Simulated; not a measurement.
## Strain response of ZrGeSe

Theory: DFT r2SCAN, scalar-relativistic, plane waves, PAW. (500 eV cutoff, 10×10×4 k-mesh, Gaussian smearing of 0.10 eV, no spin polarisation)

Reference structure (relaxed):

```yaml
crystal:
  lattice:
    - [3.71856, 0.00000, 0.00000]
    - [0.00000, 3.71856, 0.00000]
    - [0.00000, 0.00000, 8.37499]
  atoms:
    - { symbol: Zr, position: [0.00000, 0.50000, 0.26078] }
    - { symbol: Zr, position: [0.50000, 0.00000, 0.73922] }
    - { symbol: Ge, position: [0.00000, 0.00000, 0.00000] }
    - { symbol: Ge, position: [0.50000, 0.50000, 0.00000] }
    - { symbol: Se, position: [0.00000, 0.50000, 0.62285] }
    - { symbol: Se, position: [0.50000, 0.00000, 0.37715] }
```

Deformation: c alone is stretched, the rest of the cell is held and the atoms relax, all within the symmetry that the strain leaves. Energies are extrapolated to zero smearing.

```tsv
strain (%)	ΔE (meV/atom)	a (Å)	b (Å)	c (Å)
-4.5	24.4	3.719	3.719	7.998
-3.0	10.1	3.719	3.719	8.124
-1.5	2.4	3.719	3.719	8.249
+0.0	0.0	3.719	3.719	8.375
+1.5	1.6	3.719	3.719	8.501
+3.0	5.9	3.719	3.719	8.626
+4.5	11.7	3.719	3.719	8.752
```

**Question.** What stiffness (1/V) d²E/dε² at zero strain does a cubic fit over all points give?

**Answer.** A cubic fit gives (1/V) d²E/dε² = 148 GPa at zero strain (the elastic constant along c at held a and b).

Wall-clock times with 6 atoms in the input, where recorded: r2SCAN single point, 1.7 min; r2SCAN relaxation (6 runs), 85 s to 8.6 min each. They ran on one thread of Arm Neoverse N1 or Intel Xeon 6975P-C (Granite Rapids). Each time covers all that its run computed. The hosts were shared with other jobs. The program was a development build.
